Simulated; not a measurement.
Input and command of a calculation (plane waves; scalar-relativistic PAW potentials unless the input names others):

```yaml
crystal:
  lattice:
    - [0.0, 4.81171416, 4.81171416]
    - [4.81171416, 0.0, 4.81171416]
    - [4.81171416, 4.81171416, 0.0]
  atoms:
    - { symbol: Zn, position: [0.0, 0.0, 0.0] }
    - { symbol: F, position: [0.25, 0.25, 0.25] }
    - { symbol: F, position: [0.75, 0.75, 0.75] }
basis:
  ecutwfc: 420
kpoints:
  mp_grid: { grid: [8, 8, 8] }
hamiltonian:
  xc: pbesol
scf:
  occupations: { method: gaussian, width: 0.02 }
  max_iter: 80
output:
  forces: true
  eigenvalues: true
  stress: true
```

```bash
dft run input.yaml --threads 1 --pin off --max-ram 1331MiB --backend cpu --events-out ev --progress --plain --runs-dir out
```

Abridged log:
```
Basis set: ecut = 420 eV, 4285 PW (Γ), exchange–correlation on 96×96×96 points (8 copies of the dense FFT grid, shifted against one another)
Bands: 17, of which v1, the nominal top of the filled ones, is band 13 counted from 1 (12 counted from 0)
Symmetry: 48 space group operations
k-points: 29 of 512
SCF iter   1: F=—  HF=-4874.946208 eV  |F-HF|=—  |Δ(HF+E_count)|=         —  Δρ=5.09e-2  dr2=1.20e1  ethr=1.77e-3  ⟨swp⟩=5.7  Hψ=2392  notcnv=0
SCF iter   2: F=—  HF=-4878.395619 eV  |F-HF|=—  |Δ(HF+E_count)|=    3.45e0  Δρ=9.57e-2  dr2=2.23e1  ethr=1.77e-3  ⟨swp⟩=4.0  Hψ=1531  notcnv=0
SCF iter   3: F=—  HF=-4874.590453 eV  |F-HF|=—  |Δ(HF+E_count)|=    3.81e0  Δρ=5.16e-2  dr2=8.38e0  ethr=1.77e-3  ⟨swp⟩=3.0  Hψ=1282  notcnv=0
SCF iter   4: F=—  HF=-4873.280433 eV  |F-HF|=—  |Δ(HF+E_count)|=    1.31e0  Δρ=2.11e-2  dr2=2.24e0  ethr=1.77e-3  ⟨swp⟩=2.9  Hψ=1269  notcnv=0
SCF iter   5: F=—  HF=-4873.297867 eV  |F-HF|=—  |Δ(HF+E_count)|=   1.74e-2  Δρ=2.07e-2  dr2=1.81e0  ethr=1.77e-3  ⟨swp⟩=2.0  Hψ=812  notcnv=0
SCF iter   6: F=—  HF=-4873.204120 eV  |F-HF|=—  |Δ(HF+E_count)|=   9.37e-2  Δρ=5.96e-3  dr2=1.25e-1  ethr=1.77e-3  ⟨swp⟩=1.0  Hψ=493  notcnv=0
SCF iter   7: F=—  HF=-4873.215757 eV  |F-HF|=—  |Δ(HF+E_count)|=   1.16e-2  Δρ=1.05e-2  dr2=4.99e-1  ethr=4.81e-4  ⟨swp⟩=1.1  Hψ=729  notcnv=0  recentre
SCF iter   8: F=—  HF=-4873.199400 eV  |F-HF|=—  |Δ(HF+E_count)|=   1.64e-2  Δρ=9.40e-4  dr2=4.85e-3  ethr=4.81e-4  ⟨swp⟩=1.0  Hψ=493  notcnv=0
SCF iter   9: F=—  HF=-4873.199276 eV  |F-HF|=—  |Δ(HF+E_count)|=   1.24e-4  Δρ=6.12e-4  dr2=1.49e-3  ethr=1.87e-5  ⟨swp⟩=1.0  Hψ=493  notcnv=0
SCF iter  10: F=—  HF=-4873.199242 eV  |F-HF|=—  |Δ(HF+E_count)|=   3.37e-5  Δρ=3.54e-4  dr2=4.98e-4  ethr=5.74e-6  ⟨swp⟩=1.0  Hψ=493  notcnv=0
SCF iter  11: F=—  HF=-4873.199225 eV  |F-HF|=—  |Δ(HF+E_count)|=   1.76e-5  Δρ=8.12e-5  dr2=2.60e-5  ethr=1.92e-6  ⟨swp⟩=1.0  Hψ=493  notcnv=0
SCF iter  12: F=—  HF=-4873.199195 eV  |F-HF|=—  |Δ(HF+E_count)|=   2.99e-5  Δρ=2.13e-6  dr2=1.93e-8  ethr=3.85e-10  ⟨swp⟩=3.0  Hψ=1658  notcnv=0
SCF iter  13: F=-4873.199195 eV  HF=-4873.199195 eV  |F-HF|=4.53e-9  |Δ(HF+E_count)|=   3.25e-9  Δρ=1.10e-6  dr2=5.48e-9  ethr=7.41e-11  ⟨swp⟩=2.0  Hψ=1310  notcnv=0
SCF 1 converged in 13 iterations: F = -4873.199195 eV  dr2 = 5.48e-9
SCF converged after 13 iterations
Free energy (F): -4873.199195 eV
Harris-Foulkes:  -4873.199195 eV  (|F-HF|=4.53e-9)
Internal energy: -4873.198011 eV  (E = F + TS)
E sigma→0 (E₀):  -4873.198603 eV
Entropy (-TS):   -0.001184 eV (-0.395 meV/atom)
Fermi energy:    -6.100426 eV
--- Forces (eV/Å), atoms counted from 1 ---
  atom   1  Zn     0.00000000     0.00000000     0.00000000
  atom   2  F      0.00000000     0.00000000     0.00000000
  atom   3  F      0.00000000     0.00000000     0.00000000
--- Stress (GPa, compression-positive) ---
       -1.430399       0.000000       0.000000
        0.000000      -1.430399       0.000000
        0.000000       0.000000      -1.430399
  P = ⅓ Tr σ = -1.4304 GPa (-14.304 kbar)
```

The run was meant for a cell not far from equilibrium. What is wrong with this input?

The fault is a lattice typed in bohr (lattice vectors times 1.890). Setting it back cures it. The run converged all the same, with an energy at zero smearing 3.2 eV/atom above the reference's, pressure -1.43 GPa, largest force 0.000 eV/Å, no gap on the mesh, so convergence alone doesn't show that an input is right. A reference run of the cell with lattice vectors 0.0000 2.5462 2.5462; 2.5462 0.0000 2.5462; 2.5462 2.5462 0.0000 Å and the atoms in their places converged with pressure -6.93 GPa, largest force 0.000 eV/Å, gap on the mesh 3.12 eV.

Of two timed runs behind this (inputs of 3 atoms), the shorter needed 3.5 s of wall time and the longer 18 s, on one thread (processor not recorded). For example: PBEsol single point, 3.5 s. The program was a development build.
